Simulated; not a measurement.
**Tuning one run: PBE, a 4×3×3 supercell of NbB2 (P6/mmm), atoms displaced at random by about 0.04 Å along each cell vector, on 56 threads, Neoverse N1**

The runs below are of the program on an Arm Neoverse N1 node (56 of its 64 cores, memory capped at 64 GiB), one at a time and with no other job on the machine; times are wall-clock times from launch to exit. Times and memory are rounded to two significant figures, and ratios are formed from the unrounded values. A row is a single run, so small differences between rows aren't established. Precision is the program's default, which can work at lower precision in parts of a run.

Commands are shown without the flags for output files and display.

The folder soft_1 holds one of the program's own sets of PAW files, generated with PBE and used with every functional where the input names it.

```
atoms                                                              : 108
valence electrons                                                  : 684
cell volume                                                        : 1009 Å³
cutoff (chosen by the program)                                     : 420 eV
k mesh                                                             : 2×3×2
k points solved                                                    : 8
symmetry operations used (translations within a supercell counted) : 1
plane waves at Γ                                                   : 19771
dense FFT grid                                                     : 90×64×72
bands at the start                                                 : 450
spin                                                               : none
first density                                                      : superposed atoms
```

Input:

```yaml
crystal:
  lattice:
    - [12.444376, 0.000000, 0.000000]
    - [-4.666641, 8.082858, 0.000000]
    - [0.000000, 0.000000, 10.035618]
  atoms:
    - { symbol: Nb, position: [0.001893, 0.005253, -0.003190] }
    - { symbol: B, position: [0.084583, 0.229122, 0.168103] }
    - { symbol: B, position: [0.169151, 0.109846, 0.169600] }
    # ... 104 more atoms, left out here ...
    - { symbol: B, position: [0.916627, 0.775130, 0.837163] }
kpoints:
  mp_grid: { grid: [2, 3, 2] }
hamiltonian:
  xc: pbe
  pseudopotentials: { paw: { folder: soft_1 } }
scf:
  occupations: { method: fermi_dirac, width: 0.1 }
output: { forces: true, stress: true }
```

Base command:

```bash
taskset -c 8-63 dft run input.yaml --backend cpu --max-ram 64GiB
```

Each row changes one flag of the command or one key of the input.

| change | wall time | against the base | SCF clock | outside it | SCF iterations | Hamiltonian applications | residual at close of the first SCF (eV) | CPU time | host memory (GiB) |
| --- | --- | --- | --- | --- | --- | --- | --- | --- | --- |
| none | 30 s | 1.0 | 29 s | 0.64 s | 8 | 61976 | 3e-7 | 25 min | 13 |
| none (run again) | 30 s | 0.99 | 29 s | 0.66 s | 8 | 61976 | 3e-7 | 25 min | 13 |
| scf.mixing: { preconditioner: ldos } | 34 s | 1.1 | 34 s | 0.69 s | 9 | 71487 | 1e-7 | 28 min | 13 |
| scf.convergence: { dr2_threshold: 1.0e-8 } | 34 s | 1.1 | 34 s | 0.64 s | 10 | 69904 | 4e-10 | 28 min | 13 |

The SCF clock is the program's own. It runs from the start of the first SCF loop to the final result and holds forces, stress, later SCFs and response steps. Outside it lie start-up, exit and the set-up ahead of the first loop, which depends on the cell and the method.

Iterations aren't equal work: a pass can take more eigensolver sweeps or be solved again. The count of Hamiltonian applications to a band shows the eigensolver's work better.

The repeat differs from the base by about 1 %; one repeat gives only a first idea of the noise.

Any of these changes can move the last digits, and in magnets or hard cases the state reached. These set the accuracy outright and can move results by much more, which the times don't show: basis.xc_grid: 3; scf.convergence: { dr2_threshold: 1.0e-8 }.

Q: What does the change «basis.xc_grid: 3» do to the time?

A: The run took 30 s, no further than the repeat from the base, in 8 SCF iterations against 8.
